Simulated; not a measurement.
# CsH: what the sphere radii change

Aim: hold CsH and all else fixed and vary the sphere radii, to see how far energy and properties move.

Program: an electronic-structure code. Level of theory: DFT, r2SCAN, all-electron LAPW, scalar-relativistic. These are calculated values, not measurements.

## Step 1: Starting point

The structure is cubic, space group Pm-3m (No. 221). Conventional cell: a = 3.818 Å, b = 3.818 Å, c = 3.818 Å, α = 90.00°, β = 90.00°, γ = 90.00°. Cs (site symmetry m-3m) has 8 H at 3.31 Å as nearest neighbours. H (site symmetry m-3m) is surrounded by 8 Cs at 3.31 Å.

Coordinates:

```cif
data_structure
_symmetry_space_group_name_H-M 'Pm-3m'
_symmetry_Int_Tables_number 221
_cell_length_a 3.8184
_cell_length_b 3.8184
_cell_length_c 3.8184
_cell_angle_alpha 90.000
_cell_angle_beta 90.000
_cell_angle_gamma 90.000
_cell_volume 55.67
loop_
_atom_site_label
_atom_site_type_symbol
_atom_site_symmetry_multiplicity
_atom_site_Wyckoff_symbol
_atom_site_fract_x
_atom_site_fract_y
_atom_site_fract_z
_atom_site_occupancy
Cs1 Cs 1 a 0.00000 0.00000 0.00000 1
H1 H 1 b 0.50000 0.50000 0.50000 1
```

The file gives the conventional cell by its symmetry; the runs use the cell typed in the input.

The cell is one relaxed in the Materials Project, used as it stands.

Atoms are numbered in the order of the input: Cs1, H2.

## Step 2: With all sphere radii typed as 0.992 Å

input.yaml reads:

```yaml
crystal:
  lattice:
    - [3.81840854, 0.0, 0.0]
    - [0.0, 3.81840854, 0.0]
    - [0.0, 0.0, 3.81840854]
  atoms:
    - { symbol: Cs, position: [0.0, 0.0, 0.0] }
    - { symbol: H, position: [0.5, 0.5, 0.5] }
kpoints:
  mp_grid: { grid: [8, 8, 8] }
scf:
  occupations: { method: fermi_dirac, width: 0.01 }
hamiltonian:
  xc: r2scan
  pseudopotentials:
    kind: all_electron
    lapw: { basis_error: 0.0005, muffin_tin_radii: { Cs: 0.992, H: 0.992 } }
output:
  forces: true
  stress: true
  eigenvalues: true
```

## Step 3: With all sphere radii typed as 1.19 Å

input.yaml: that of step 2 with these lines changed.

```diff
@@ -16,3 +16,3 @@
     kind: all_electron
-    lapw: { basis_error: 0.0005, muffin_tin_radii: { Cs: 0.992, H: 0.992 } }
+    lapw: { basis_error: 0.0005, muffin_tin_radii: { Cs: 1.19, H: 1.19 } }
 output:
```

## Step 4: With all sphere radii typed as 1.389 Å

input.yaml: that of step 3 with these lines changed.

```diff
@@ -16,3 +16,3 @@
     kind: all_electron
-    lapw: { basis_error: 0.0005, muffin_tin_radii: { Cs: 1.19, H: 1.19 } }
+    lapw: { basis_error: 0.0005, muffin_tin_radii: { Cs: 1.389, H: 1.389 } }
 output:
```

(Steps that only read results are left out.)

Before running it: what results should come out? Wanted: pressure, lowest to highest; gap, in all runs.

The runs gave:

| quantity | value |
| --- | --- |
| largest change of energy from «all sphere radii typed as 0.992 Å» (zero smearing) | 0.0 meV/atom (all sphere radii typed as 1.389 Å) |
| pressure, lowest to highest (LAPW) | -0.05 to -0.04 GPa |
| gap, in all runs (LAPW) | 3.18 eV |

In words: Across the runs the energy spans 0.0 meV/atom. A complete basis would give the same answer for any radius, so the spread shows part of the basis error. The pressure spans under 0.01 GPa (LAPW). Spin-orbit coupling is left out, though the cell holds Cs; in elements this heavy it can shift bands and gaps by tenths of an eV.

The gaps are Kohn-Sham values of a semilocal functional, not quasiparticle or optical gaps. Such gaps usually fall short of the measured ones.

Timing: 3 timed runs behind this (inputs of 2 atoms) needed 5.9 to 21 s of wall time each, on one thread (processor not recorded). The program was a development build.
